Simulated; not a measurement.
Start of a relaxation, 1 SiH4 a cell, inverted, over a hollow Ti-Ti-Ti site (Ti, Fm-3m (No. 225), (1 1 1) face):

```xyz
17
Lattice="5.7103 0.0000 0.0000 -2.8551 4.9452 0.0000 0.0000 0.0000 24.6486" Properties=species:S:1:pos:R:3 pbc="T T T"
Ti    1.4276    0.8242    8.0000
Ti    0.0000    3.2968    8.0000
Ti    4.2827    0.8242    8.0000
Ti    2.8551    3.2968    8.0000
Ti    2.8551    1.6484   10.2468
Ti    1.4276    4.1210   10.2468
Ti    0.0000    1.6484   10.2468
Ti   -1.4276    4.1210   10.2468
Ti   -1.4276    2.4726   12.4890
Ti    0.0000    0.0000   12.4890
Ti    1.4276    2.4726   12.4890
Ti    2.8551    0.0000   12.4890
H    -1.3717    1.8780   17.1352
Si   -1.3717    1.8780   15.6552
H     0.0000    1.6484   15.1490
H    -2.2563    0.8049   15.1490
H    -1.8587    3.1807   15.1490
```

The calculation used DFT PBE+D3(BJ), scalar-relativistic, plane waves, PAW. Cutoff 420 eV; k points 4×4×1 on the computed 17-atom cell (Γ-centred); Gaussian smearing, width 0.10 eV; no spin polarisation. The cell repeats along c with a dipole correction in the vacuum.

Atoms 1, 2, 3, 4 (counted from 1) are held. The cell is fixed. Force threshold 0.04 eV/Å.

| step | E − E_final (eV) | largest force (eV/Å) |
| --- | --- | --- |
| 1 | 3.682 | 0.384 |
| 2 | 3.595 | 0.112 |
| 3 | 3.527 | 0.263 |
| 4 | 3.445 | 0.396 |
| 5 | 3.339 | 0.556 |
| 6 | 3.224 | 0.493 |
| 7 | 3.094 | 0.385 |
| 8 | 2.861 | 0.536 |
| 9 | 2.498 | 0.590 |
| 10 | 2.053 | 0.607 |
| 11 | 1.654 | 0.601 |
| 12 | 1.436 | 0.677 |
| 13 | 1.206 | 0.680 |
| 14 | 1.004 | 0.522 |
| 15 | 0.834 | 0.838 |
| 16 | 0.678 | 0.495 |
| 17 | 0.603 | 0.086 |
| 18 | 0.685 | 0.654 |
| 19 | 0.595 | 0.049 |
| 20 | 0.589 | 0.054 |
| 21 | 0.587 | 0.130 |
| 22 | 0.583 | 0.057 |
| 23 | 0.580 | 0.033 |
| 24 | 0.572 | 0.068 |
| 25 | 0.550 | 0.120 |
| 26 | 0.512 | 0.223 |
| 27 | 0.457 | 0.295 |
| 28 | 0.401 | 0.363 |
| 29 | 0.335 | 0.261 |
| 30 | 0.304 | 0.400 |

Task: What is the final structure?

Result:
```yaml
crystal:
  lattice:
    - [5.71028, 0.00000, 0.00000]
    - [-2.85514, 4.94525, 0.00000]
    - [0.00000, 0.00000, 24.64862]
  atoms:
    - { symbol: Ti, position: [0.33333, 0.16667, 0.32456] }
    - { symbol: Ti, position: [0.33333, 0.66667, 0.32456] }
    - { symbol: Ti, position: [0.83333, 0.16667, 0.32456] }
    - { symbol: Ti, position: [0.83333, 0.66667, 0.32456] }
    - { symbol: Ti, position: [0.67141, 0.34330, 0.41969] }
    - { symbol: Ti, position: [0.66517, 0.83033, 0.41322] }
    - { symbol: Ti, position: [0.17190, 0.34329, 0.41969] }
    - { symbol: Ti, position: [0.16754, 0.83505, 0.41028] }
    - { symbol: Ti, position: [0.01581, 0.53160, 0.51438] }
    - { symbol: Ti, position: [0.99826, 0.99488, 0.50398] }
    - { symbol: Ti, position: [0.50289, 0.50578, 0.51884] }
    - { symbol: Ti, position: [0.49661, 0.99489, 0.50398] }
    - { symbol: H, position: [0.78691, 0.07378, 0.64111] }
    - { symbol: Si, position: [0.83009, 0.16018, 0.58266] }
    - { symbol: H, position: [0.84365, 0.69723, 0.55312] }
    - { symbol: H, position: [0.35360, 0.69725, 0.55312] }
    - { symbol: H, position: [0.20308, 0.90618, 0.54720] }
```

The end is the local minimum or symmetric point that this start leads to. The slab is only 4.7 Å thick, so the energy isn't converged with thickness.

The reference crystal is the fcc form of Ti, which isn't its usual structure.

Cost: 1 run of about 46 core-minutes, on AMD EPYC 7R43 (Zen 3) (shared hosts).